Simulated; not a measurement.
## SnTe: the effect of functional

Crystal: SnTe.

```
Te Sn
1.0
     3.82499    0.00000    0.00000
     0.00000    3.82499    0.00000
     0.00000    0.00000    3.82499
Te Sn
1 1
Direct
  0.50000 0.50000 0.50000
  0.00000 0.00000 0.00000
```

Measurements of this composition are mostly on another form, of space group No. 225.

The cell isn't the ideal one: volume scaled by 0.94.

Alike in all runs:

| Quantity | Value |
| --- | --- |
| Program | unnamed code |
| Task | single point |
| Potentials or basis | all-electron LAPW, scalar-relativistic |
| Basis error allowed | 0.001 eV/atom |
| k mesh | 7 × 7 × 7 |
| Occupations | fermi-dirac, width 0.05 eV |
| Spin | no spin polarisation |

```tsv
functional	cutoff	pressure (GPa)
LDA	162 eV (chosen from the basis error)	-2.7
PBEsol	161 eV (chosen from the basis error)	?
r2SCAN	161 eV (chosen from the basis error)	1.0
```

Question: What does the run with functional PBEsol give?

Answer: Pressure -1.6 GPa.

Runs at the PBE level aren't shown here.

Wall time of the runs with 2 atoms in the input: LDA single point, 3.1 s; PBEsol single point, 3.6 s; r2SCAN single point, 5.6 s. They ran on one thread of Intel Xeon 6975P-C (Granite Rapids). The times give a sense of scale, and aren't a controlled comparison. The hosts were shared, and the program was a development build.
